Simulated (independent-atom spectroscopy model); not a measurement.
**Neutron scattering length density of La₂SeO₂**

Material: La₂SeO₂, density 6.317 g/cm³ (from a cell in the Crystallography Open Database). Computed from tabulated neutron scattering lengths and cross sections; absorption goes as the wavelength, and magnetic scattering is left out.

Wavelength 2.5 Å.

- Scattering length density: 3.53 × 10⁻⁶ Å⁻²
- Critical q: 0.0133 Å⁻¹
- Absorption coefficient: 0.403 cm⁻¹
- Incoherent coefficient: 0.0252 cm⁻¹
- N × coherent cross section (no crystal structure): 0.328 cm⁻¹
- 1/e length, absorption and incoherent: 23.3 mm
- X-ray scattering length density at Cu Kα (rₑNΣf₁, Henke): 44.3 × 10⁻⁶ Å⁻²
